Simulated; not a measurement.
Crystal: BaH2.

```
Ba H
1.0
     4.46203    0.00000    0.00000
    -2.23101    3.86423    0.00000
     0.00000    0.00000    6.05529
Ba H
2 4
Direct
  0.33333 0.66667 0.25000
  0.66667 0.33333 0.75000
  0.00000 0.00000 0.00000
  0.00000 0.00000 0.50000
  0.66667 0.33333 0.25000
  0.33333 0.66667 0.75000
```

The cell comes from a database or a generator and needn't be the stable form of this composition.

```yaml
Program: an electronic-structure code
Task: relaxation of cell and atoms
Functional: RPBE
Dispersion: D4
Potentials_or_basis: built-in PAW
Cutoff: "420 eV (not typed: the program's choice for these potentials)"
k_mesh: 7 × 7 × 5
Occupations: fermi-dirac, width 0.05 eV
Spin: no spin polarisation
```

At the start: volume 17.40 Å³/atom.

How do energy, volume and symmetry change on relaxing?

It ends after 6 steps and the volume is 16.34 Å³/atom (-6.1 %); space group P6_3/mmc (No. 194, to 0.05 Å).

The path:
| step | energy change (eV) | largest force (eV/Å) | volume (Å³) |
| --- | --- | --- | --- |
| 1 | 0.0000 | 0.0000 | 104.41 |
| 2 | -0.0331 | 0.0000 | 96.35 |
| 3 | -0.0395 | 0.0000 | 98.48 |
| 4 | -0.0399 | 0.0000 | 98.13 |
| 5 | -0.0400 | 0.0000 | 98.04 |
| 6 | -0.0375 | 0.0000 | 98.04 |

Final structure:
```yaml
crystal:
  lattice:
    - [4.38029, 0.00000, 0.00000]
    - [-2.19015, 3.79344, 0.00000]
    - [0.00000, 0.00000, 5.90034]
  atoms:
    - { symbol: Ba, position: [0.33333, 0.66667, 0.25000] }
    - { symbol: Ba, position: [0.66667, 0.33333, 0.75000] }
    - { symbol: H, position: [0.00000, 0.00000, 0.00000] }
    - { symbol: H, position: [0.00000, 0.00000, 0.50000] }
    - { symbol: H, position: [0.66667, 0.33333, 0.25000] }
    - { symbol: H, position: [0.33333, 0.66667, 0.75000] }
```

Caveat: the plane-wave basis is chosen anew once the cell has moved, so the energies of steps on either side of that aren't comparable; the PAW data sets come from PBE, with cores solved anew for the run's functional, which leaves a small shift of forces and pressure.

Cost: the RPBE+D4 cell relaxation behind this (6 atoms in its input) took 7.9 s of wall time on 2 threads of AMD EPYC 7R13 (Zen 3), with a peak memory of 0.44 GiB. Launch command: `dft run input.yaml --threads 2 --pin off --max-ram 5632MiB --backend cpu --events-out ev --progress --plain --runs-dir out`. The host was shared, and the program was a development build.
